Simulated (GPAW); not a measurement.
The system is Ru.

```
Ru
1.0
     2.70580    0.00000    0.00000
    -1.35290    2.34329    0.00000
     0.00000    0.00000    4.28190
Ru
2
Direct
  0.66667 0.33333 0.75000
  0.33333 0.66667 0.25000
```

| Quantity | Value |
| --- | --- |
| Program | GPAW 26.7.0 |
| Task | relaxation of cell and atoms |
| Functional | PBEsol |
| Dispersion | D3 |
| Potentials or basis | PAW data sets generated in the run's folder for this functional |
| Cutoff | 600 eV |
| Basis | pw |
| k mesh | 8 × 8 × 5 |
| Occupations | fermi-dirac, width 0.05 eV |
| Spin | no spin polarisation |

At the start: pressure -13.8 GPa; volume 13.57 Å³/atom.

**Question.** Where does the relaxation end?

**Answer.** Over 4 steps the energy falls by 24.1 meV/atom and the volume is 13.01 Å³/atom (-4.1 %); space group P6_3/mmc (No. 194, to 0.05 Å).

Step by step:
| step | energy change (eV) | largest force (eV/Å) | pressure (GPa) | volume (Å³) |
| --- | --- | --- | --- | --- |
| 1 | 0.0000 | 0.0000 | -13.79 | 27.15 |
| 2 | -0.0406 | 0.0000 | -5.96 | 26.48 |
| 3 | -0.0482 | 0.0000 | 0.37 | 26.00 |
| 4 | -0.0483 | 0.0000 | -0.01 | 26.03 |

Final structure:
```
Ru
1.0
     2.66876    0.00000    0.00000
    -1.33438    2.31122    0.00000
     0.00000    0.00000    4.21954
Ru
2
Direct
  0.66667 0.33333 0.75000
  0.33333 0.66667 0.25000
```

Caveat: the real-space grid changes only in steps as the cell moves; pairwise dispersion overbinds metals, which lowers pressure and volume.

Time and hardware: the PBEsol+D3 cell relaxation behind this (2 atoms in its input) needed 31 s of wall time on one thread of Intel Xeon 6975P-C (Granite Rapids). The host was shared with other jobs.
